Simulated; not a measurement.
## BAs, space group F-43m: an optical spectrum

Program: the program's Python interface.

`bas.py`:
```python
import dft
import matplotlib.pyplot as plt
import numpy as np

vectors = np.array([
    [0.0, 2.3885, 2.3885],
    [2.3885, 0.0, 2.3885],
    [2.3885, 2.3885, 0.0],
])
bas = (
    dft.Lattice.of(vectors)
    .atom("B", (0.0, 0.0, 0.0))
    .atom("As", (0.25, 0.25, 0.25))
)

job = (
    bas.calculation()
    .functional("PBEsol")
    .basis(510)
    .kpoints(8, 8, 8)
    .occupations("cold", width=50 * dft.meV)
    .scf(tolerance=1.0)
    .optics(energy_step=0.05, nscf_kmesh=(8, 8, 8), broadening_width=0.2, spectra_wanted_up_to=10)
)
done = job.run()
spectra = done.optics()
energy, filling = np.asarray(spectra.photon_energy_ev), spectra.band_filling
gapped = filling.kind == "insulating"
eps1 = np.asarray(filling.eps1 if gapped else filling.eps1_interband)[:3].mean(axis=0)
eps2 = np.asarray(filling.eps2 if gapped else filling.eps2_interband)[:3].mean(axis=0)
print("filling:", filling.kind, "- valid up to", round(spectra.valid_up_to_ev, 2), "eV,", spectra.n_bands, "bands")
top = min(12, spectra.valid_up_to_ev)
shown = energy <= top
plt.figure(figsize=(4.8, 3.2))
plt.plot(energy[shown], eps1[shown], label="eps1")
plt.plot(energy[shown], eps2[shown], label="eps2")
plt.xlabel("photon energy (eV)")
plt.legend()
plt.tight_layout()
plt.savefig("optics.png", dpi=100)
peak = int(np.argmax(np.where(shown & (energy > 0.3), eps2, 0)))
print(f"strongest absorption at {energy[peak]:.2f} eV, eps2 = {eps2[peak]:.2f}")
if gapped:
    print("eps_inf, bands beyond those summed included:", np.round(filling.eps_inf[:3], 3))
print("f-sum electrons:", np.round(filling.get("f_sum_n_eff"), 3))
```

Output of `python bas.py`:
```text
DeckWarning: scf.convergence.dr2_threshold = 1e0 eV is looser than 1e-11 eV, the default for `output.optics` on PAW and all-electron files: empty levels that such a close leaves unsettled move lines of the spectra; leave scf.convergence.dr2_threshold unset, [...]
filling: insulating - valid up to 13.38 eV, 17 bands
strongest absorption at 5.55 eV, eps2 = 40.37
eps_inf, bands beyond those summed included: [10.312 10.312 10.312]
f-sum electrons: [7.801 7.801 7.801]
```
(Warnings from the package without file and line, shortened.)

Caveats:
- The input holds a mistake (the SCF tolerance is far too loose), so what it prints is no property of BAs.
- The structure is a deposited one; some such entries were measured under pressure or heat, so a shift against it needn't be the functional's error alone.
- Independent-particle spectra on Kohn-Sham bands hold no excitons, and semilocal gaps are too small.
- It ran for 12 s on 1 thread of Arm Neoverse V2 (shared host), peak memory 0.5 GiB.
